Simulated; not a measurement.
**What strain does to RuTe2 (Pnnm)**

RuTe2 (Pnnm) from a database structure, relaxed with r2SCAN. Space group Pnnm (No. 58), orthorhombic; conventional cell a = 5.332 Å, b = 6.441 Å, c = 4.040 Å, 23.12 Å³ an atom. Around Te lie 3 Ru at 2.64–2.65 Å and 1 Te at 2.90 Å; around Ru lie 6 Te at 2.64–2.65 Å.

The axes x, y and z are those of this cell:
```
Te Ru
1.0
     5.33242    0.00000    0.00000
     0.00000    6.44054    0.00000
     0.00000    0.00000    4.03981
Te Ru
4 2
Direct
  0.21961 0.36713 0.00000
  0.78039 0.63287 0.00000
  0.71961 0.13287 0.50000
  0.28039 0.86713 0.50000
  0.00000 0.00000 0.00000
  0.50000 0.50000 0.50000
```

Unstrained: With r2SCAN the valence top lies at Γ–X (0.71 of the way from Γ) and the conduction bottom at T, 0.524 eV higher; the smallest vertical gap, at Γ–Y (0.60 of the way from Γ), is 1.260 eV. HSE06 gives an indirect gap of 1.071 eV, from Γ–X (0.71 of the way from Γ) to T; the least direct gap is 1.707 eV at Γ–Y (0.60 of the way from Γ). Meshes: r2SCAN 6×4×6, HSE06 4×2×4. Strains are changes of length per length, and xy shears are angles. After each strain the atoms were relaxed again with r2SCAN in this cell and within any symmetry left, so distortions that break it or need a larger cell weren't tested; points keep the names that they have in the unstrained zone. Calculated for a static, non-magnetic cell.

Changes of the least gap in eV (an overlap counts as a negative gap):

| strain | volume change (%) | space group | r2SCAN | HSE06 | energy rise, r2SCAN (meV/atom) |
| --- | --- | --- | --- | --- | --- |
| xy shear, engineering strain (angle) -4.49 % | -0.1 | P2/m | -0.032 | -0.014 | 14.7 |
| isotropic +2.43 % on every length | +7.5 | Pnnm | -0.059 | -0.041 | 39.8 |
| epitaxial +5.94 % in the xy plane, free normal strain -3.39 % | +8.4 | Pnnm | -0.510 | -0.579 | 101.7 |

Xy shear, engineering strain (angle) -4.49 %. HSE06: the gap goes from 1.071 to 1.057 eV (-0.014 eV); the edges go from Γ–X (0.71) → T to (0.354, 0.016, 0) → T. Stress change with r2SCAN, compression positive: xx +0.25, yy +0.32, zz +0.21, xy +4.51 GPa.

Isotropic +2.43 % on every length. HSE06: the gap goes from 1.071 to 1.030 eV (-0.041 eV). Stress change with r2SCAN, compression positive: xx -6.57, yy -7.24, zz -6.92 GPa. For HSE06, dE_g/d ln V = -0.6 eV over this step.

Epitaxial +5.94 % in the xy plane, free normal strain -3.39 %. HSE06: the gap goes from 1.071 to 0.492 eV (-0.579 eV); the edges go from Γ–X (0.71) → T to Γ–X (0.72) → T. Stress change with r2SCAN, compression positive: xx -8.84, yy -12.43, zz -0.04 GPa.

Spin-orbit coupling is left out, which matters wherever the heavy atoms make up the band edges.

Where an edge lies off the special points, it is a point of the mesh or the k point where a search put PBE's edge or least direct gap, reused for the other functionals, whose own edges may lie a little apart.

Coordinates of k points refer to the reciprocal vectors of the primitive cell of the runs.

The meshes of the hybrids are coarse, so their gaps aren't converged to the digits shown.

Wall times with 6 atoms in the input: r2SCAN single point (4 runs), 18 to 21 s each; HSE06 single point (4 runs), 2.3 to 2.5 min each. They ran on 4 threads of Arm Neoverse V1. Launch command: `dft run input.yaml --threads 4 --pin off --max-ram 4608MiB --backend cpu --events-out ev --progress --plain --runs-dir out`. Each time covers all that its run computed. The hosts were shared, so the times are rough. The program was a development build.
